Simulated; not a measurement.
Input of a run:

input

```
crystal:
  lattice:
    - [0.0, 2.8515, 2.8515]
    - [2.8515, 0.0, 2.8515]
    - [2.8515, 2.8515, 0.0]
  atoms:
    - { symbol: "Y", position: [0.5, 0.5, 0.5] }
    - { symbol: Se, position: [0.0, 0.0, 0.0] }
hamiltonian:
  xc: { exchange: pbe, correlation: pbe, exx: { coeff: 0.4, omega: 0.2 } }
  pseudopotentials: { kind: paw }
kpoints:
  mp_grid: { grid: [4, 4, 4] }
scf:
  occupations: { method: fermi_dirac, width: 0.05 }
output:
  forces: true
  stress: true
  eigenvalues: true
```

Question: Predict the pressure.

Answer: 0.9 GPa.

Question: Predict the band gap on the k mesh.

Answer: None (metal or under the smearing width).

Caveat: the k mesh is coarse (spacing up to 0.48 Å⁻¹), so the values aren't converged, least of all with exact exchange; the PAW data sets come from PBE, with cores solved anew for the run's functional, which leaves a small shift of forces and pressure; the thresholds are loose for stress.

A run of the calculation behind this (2 atoms in its input) took 6.3 s of wall time on 2 threads of Intel Xeon 6975P-C (Granite Rapids), with a peak memory of 0.75 GiB. The host was shared with other jobs. The program was a development build.
